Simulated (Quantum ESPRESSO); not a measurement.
Crystal: BaO2.

```
Ba O
1.0
    -1.90080    1.90080    3.38930
     1.90080   -1.90080    3.38930
     1.90080    1.90080   -3.38930
Ba O
1 2
Cartesian
  0.0000 0.0000 0.0000
  0.0000 0.0000 4.1302
  0.0000 0.0000 2.6484
```

Base run:

```yaml
Program: Quantum ESPRESSO 7.5
Functional: AM05
Potentials_or_basis: GBRV 1.5 PBE
Cutoff: 612 eV
Density_cutoff: 4898 eV
k_mesh: 8 × 8 × 8, shifted
Occupations: fermi-dirac, width 0.05 eV
Spin: no spin polarisation
```

Its results: pressure 1.0 GPa; largest force 0.119 eV/Å; electronic dielectric tensor (diagonal) 3.56, 3.56, 3.83.

Question: After a change of settings the same cell gave: pressure -3.6 GPa; largest force 0.324 eV/Å; electronic dielectric tensor (diagonal) 3.56, 3.56, 3.86. Which change was it?
A. functional from AM05 to PBEsol; potentials or basis from GBRV 1.5 PBE to GBRV 1.5 PBEsol
B. functional from AM05 to LDA; potentials or basis from GBRV 1.5 PBE to GBRV 1.5 LDA
C. functional from AM05 to BLYP
D. functional from AM05 to WC

Answer: B.

Caveats: the potentials were made for another functional, which shifts forces and pressure (some runs); the cell is more than 3 GPa from zero pressure, which shifts response properties (some runs).

Cost: 5 timed runs behind this (inputs of 3 atoms) took 12 to 14 min of wall time each (median 13 min), on one thread of Intel Xeon at 2.5 GHz (Skylake/Cascade Lake). The hosts were shared with other jobs, which can slow a run.
